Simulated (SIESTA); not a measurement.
CuO (Tenorite):

```
Cu O
1.0
     2.34185   -1.71130    0.00000
     2.34185    1.71130    0.00000
    -0.85003    0.00000    5.05787
Cu O
2 2
Direct
  0.50000 0.00000 0.50000
  0.00000 0.50000 0.00000
  0.41840 0.58160 0.75000
  0.58160 0.41840 0.25000
```

- Program: SIESTA 5.4.2
- Task: single point
- Functional: PBE
- Potentials or basis: PseudoDojo 0.4 standard (PBE files)
- Basis: DZP (energy shift 0.003 Ry; two zetas on semicore shells)
- Grid cutoff: 800 Ry
- Energy shift: 0.003 Ry
- k mesh: 10 × 10 × 5
- Occupations: fermi-dirac, width 0.05 eV
- Spin: no spin polarisation

On this cell: pressure 7.0 GPa; largest force 0.096 eV/Å; band gap on the k mesh none (metal or under the smearing width).

The same run follows on a disturbed copy (atoms moved at random, drawn with an rms of 0.05 Å):

```
Cu O
1.0
     2.34185   -1.71130    0.00000
     2.34185    1.71130    0.00000
    -0.85003    0.00000    5.05787
Cu O
2 2
Cartesian
  0.7398 -0.8817 2.5292
  1.1850 0.8812 0.0393
  1.6884 0.2902 3.8152
  2.1015 -0.2909 1.2727
```

**Question.** What does the disturbed cell give?

**Answer.** The energy (extrapolated to zero smearing) moves by +3.9 meV/atom; pressure 6.7 GPa; largest force 0.444 eV/Å; band gap on the k mesh none (metal or under the smearing width).

Forces in eV/Å, atoms in the order of the input:
```
Cu  -0.039  0.137  0.421
Cu  -0.192  0.049 -0.344
O    0.089 -0.236 -0.122
O    0.141  0.050  0.045
```

Stress tensor (GPa, compression positive):
```
 7.64 -0.23 -2.49
-0.23  5.88 -0.52
-2.49 -0.52  6.63
```

Caveats: short orbitals over semicore shells can move pressures by several GPa; the basis of atomic orbitals isn't converged, which shifts pressures, moduli and gaps; the run has no spin polarisation; semilocal functionals often make such compounds metallic where correlation or magnetic order opens a gap, which also shifts bond lengths.

Cost: of two timed runs behind this (PBE single point; inputs of 4 atoms), the shorter took 60 s of wall time and the longer 70 s, on one thread of Arm Neoverse V1. Launch command of the longer: `siesta CuO.fdf > CuO.out 2>&1`. The hosts were shared with other jobs, which can slow a run.
